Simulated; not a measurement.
Input

```yaml
crystal:
  lattice:
    - [0.0, 2.5673885266, 2.5673885266]
    - [2.5673885266, 0.0, 2.5673885266]
    - [2.5673885266, 2.5673885266, 0.0]
  atoms:
    - { symbol: Th, position: [0.0, 0.0, 0.0] }
hamiltonian:
  xc: revpbe
  pseudopotentials:
    kind: paw_fr
    paw:
      Th: "pseudopotentials/Th.paw"
basis:
  ecutwfc: 420
  fft_grid_basis: typed
kpoints:
  mp_grid: { grid: [11, 11, 11], shift: [0, 0, 0] }
magnetization:
  noncollinear: true
  spin_orbit: true
scf:
  occupations: { method: fermi_dirac, width: 0.1 }
```

Output

```
Engine: dft, x86_64-unknown-linux-gnu
Pseudopotentials: kind: paw_fr
Pseudopotential: Th, paw_fr, valence charge 12, recommended cutoff 420 eV (normal) 
Functional definition: revPBE
  parameter kappa = 1.245
  parameter beta = 0.06672455060314922
  exchange = pbe_x(kappa = kappa, mu = beta*pi^2/3)
  correlation = pbe_c(beta = beta)
non-collinear run that drives no moment, with spin-orbit: no starting moment large enough to seed its density (crystal.atoms[].spin), no starting occupations that ask for one, no magnetisation constraint and no magnetic field, so the semilocal B_xc is pinned to zero
Crystal: 1 atoms, lattice volume = 33.846 Å³
Basis set: ecut = 420 eV, 645 PW (Γ)
Bands: 20, of which v1, the nominal top of the filled ones, is band 12 counted from 1 (11 counted from 0)
Symmetry: 48 space group operations + 48 with time reversal
Magnetic group: BNS 225.117 (UNI 1619), of the structure as read, at distance tolerance 3.2e-5 Å
k-points: 56 of 1331
Projection manifold: j_resolved (fully-relativistic pseudo-atomic orbitals)
Non-local potential: Th, projectors of the file, l = 0: 3, l = 1: 4, l = 2: 4, l = 3: 6
PAW form: soft (Blöchl's): semilocal exchange-correlation on the pseudo side does not see the compensation charge
PAW frozen core: Th, regenerated for the run's functional, and the local potential with it (the file was generated under x = pbe(κ = 0.804, μ = 0.2195149727645171), c = pbe(β = 0.06672455060314922))
PAW one-centre angular grid: Th, 590 points (default); XC on 64 Gauss nodes
Initial density: superposition of atomic densities (chi_scale 0.1, normalization cell)
Initial wavefunctions: pseudopotential atomic-orbital guess
Functional: x = revpbe(κ = 1.245, μ = 0.2195149727645171), c = pbe(β = 0.06672455060314922)
SCF iter   1: F=—  HF=-13319.995655 eV  |F-HF|=—  |Δ(HF+E_count)|=         —  Δρ=2.83e-2  dr2=4.25e-1  dr2_m=0.00e0 (ungated)  ethr=3.10e-3  |M|=0.00e0 ∫|m|=0.00e0 μB  |m|>n=0.0e0 m-floor=0.0e0 τ_xc=0.0e0  β_m=0.30  ⟨swp⟩=4.2  Hψ=3079  notcnv=0
SCF iter   2: F=—  HF=-13319.919747 eV  |F-HF|=—  |Δ(HF+E_count)|=   7.59e-2  Δρ=2.12e-2  dr2=2.43e-1  dr2_m=0.00e0 (ungated)  ethr=3.10e-3  |M|=0.00e0 ∫|m|=0.00e0 μB  |m|>n=0.0e0 m-floor=0.0e0 τ_xc=0.0e0  β_m=0.65  ⟨swp⟩=2.3  Hψ=993  notcnv=0
SCF iter   3: F=—  HF=-13319.817703 eV  |F-HF|=—  |Δ(HF+E_count)|=   1.02e-1  Δρ=2.95e-3  dr2=2.58e-3  dr2_m=0.00e0 (ungated)  ethr=2.02e-3  |M|=0.00e0 ∫|m|=0.00e0 μB  |m|>n=0.0e0 m-floor=0.0e0 τ_xc=0.0e0  β_m=0.81  ⟨swp⟩=3.4  Hψ=1315  notcnv=0
SCF iter   4: F=—  HF=-13319.818353 eV  |F-HF|=—  |Δ(HF+E_count)|=   6.50e-4  Δρ=7.56e-4  dr2=3.23e-4  dr2_m=0.00e0 (ungated)  ethr=2.15e-5  |M|=0.00e0 ∫|m|=0.00e0 μB  |m|>n=0.0e0 m-floor=0.0e0 τ_xc=0.0e0  β_m=0.80  ⟨swp⟩=2.0  Hψ=1132  notcnv=0
SCF iter   5: F=—  HF=-13319.818225 eV  |F-HF|=—  |Δ(HF+E_count)|=   1.28e-4  Δρ=6.28e-5  dr2=1.87e-6  dr2_m=0.00e0 (ungated)  ethr=2.69e-6  |M|=0.00e0 ∫|m|=0.00e0 μB  |m|>n=0.0e0 m-floor=0.0e0 τ_xc=0.0e0  β_m=0.86  ⟨swp⟩=2.6  Hψ=920  notcnv=0
SCF iter   6: F=—  HF=-13319.818224 eV  |F-HF|=—  |Δ(HF+E_count)|=   5.07e-7  Δρ=1.11e-5  dr2=6.80e-8  dr2_m=0.00e0 (ungated)  ethr=8.33e-10  |M|=0.00e0 ∫|m|=0.00e0 μB  |m|>n=0.0e0 m-floor=0.0e0 τ_xc=0.0e0  β_m=0.85  ⟨swp⟩=3.0  Hψ=1456  notcnv=0
SCF iter   7: F=-13319.818224 eV  HF=-13319.818224 eV  |F-HF|=2.53e-10  |Δ(HF+E_count)|=   2.22e-8  Δρ=8.52e-7  dr2=3.67e-10  dr2_m=0.00e0 (ungated)  ethr=5.67e-10  |M|=0.00e0 ∫|m|=0.00e0 μB  |m|>n=0.0e0 m-floor=0.0e0 τ_xc=0.0e0  ⟨swp⟩=1.0  Hψ=1716  notcnv=0
SCF 1 converged in 7 iterations: F = -13319.818224 eV  dr2 = 3.67e-10
SCF converged after 7 iterations
Magnetization: |M| = 0.0000 μB,  M = (+0.0000, +0.0000, +0.0000) μB
Absolute magnetization: 0.0000 μB (∫|m|)
  site 0: m = (+0.0000, +0.0000, +0.0000) μB, |m| = 0.0000 μB  (R = 1.50 Å)
Free energy (F): -13319.818224 eV
Harris-Foulkes:  -13319.818224 eV  (|F-HF|=2.53e-10)
Internal energy: -13319.772043 eV  (E = F + TS)
E sigma→0 (E₀):  -13319.795134 eV
Entropy (-TS):   -0.046182 eV (-46.182 meV/atom)
Fermi energy:    14.905682 eV
--- Per-component energies (eV) ---
  E_band       = -13.444881
  E_kinetic    = 226.190740
  E_local      = -339.970396  (includes V_loc(G=0)·N_el)
  E_nonlocal   = 155.284282
  E_hartree    = 83.950238
  E_xc         = -389.471254
  E_vxc        = -176.596040  (∫ρ·V_xc dr)
  E_paw        = -12129.991249  (= ΣΔE_a)
  E_vpaw       = -46.254268  (= ΣTr[D̂ρ^β])
  E_aug_tail   = -0.000000  (compensation charges beyond the density's cutoff)
  E_ewald      = -925.739894
  E_core_change = -0.024508  (= ΣΔE_core)
  E_smearing   = -0.046182  (= −TS)
  E_closure    = 0.000000  (closes the sum)
  Σ components = -13319.818224   (vs F -13319.818224, Δ=0.00e0)
```

Time and hardware: the run behind this took 2.2 s (wall time) on 4 threads (processor not recorded). The program was a development build.
